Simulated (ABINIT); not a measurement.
A run of ABINIT 10.8.3 (patched build):

The input run.abi:

```
# Pseudopotentials
pp_dirpath "./"
pseudos "Hg.GGA_PBE-JTH.xml, S.GGA_PBE-JTH.xml"

# Structure
acell 7.8329147866 7.8329147866 17.9448392794
rprim
     1.0000000000     0.0000000000     0.0000000000
    -0.5000000000     0.8660254038     0.0000000000
     0.0000000000     0.0000000000     1.0000000000
ntypat 2
znucl 80 16
natom 6
typat 1 1 1 2 2 2
xcart
     0.5807145000     1.0058270187     0.0000000000
    -1.4917855000     2.5838482800     3.1653333330
     2.9835710000     0.0000000000     6.3306666670
     1.0592547500     1.8346830452     4.7480000000
    -1.0132452500     1.7549922535     7.9133333330
     2.0264905000     0.0000000000     1.5826666670 Angstrom

# Plane-wave basis
ecut 544.227725 eV
pawecutdg 40.0
pawxcdev 0

# k points
kptopt 1
ngkpt 8 8 3
nshiftk 1
shiftk 0.0 0.0 0.0

# Exchange and correlation
ixc 11

# Bands and occupations
nband 33
occopt 3
tsmear 0.00183747

# SCF cycle
nstep 100
tolvrs 1.0e-9

# Output
iomode 3
prtwf 0
prtden 0
prteig 0
prtebands 0
enunit 2
prtvol 2
```

Potentials or basis: JTH PAW PBE v2.0.

Launch:

```bash
$ abinit run.abi > log 2>&1
```

Hardware: 1 thread of AMD EPYC 9R45 96-Core Processor (Zen 5), on a shared host.

Q: How long does it take, and how much memory?

A: It took 110 s on 1 thread of AMD EPYC 9R45 96-Core Processor (Zen 5), with other jobs on the host, peak memory 0.26 GiB. Counts: scf iterations 22, mpi ranks 1, k points 25, bands 33, plane waves 4098.
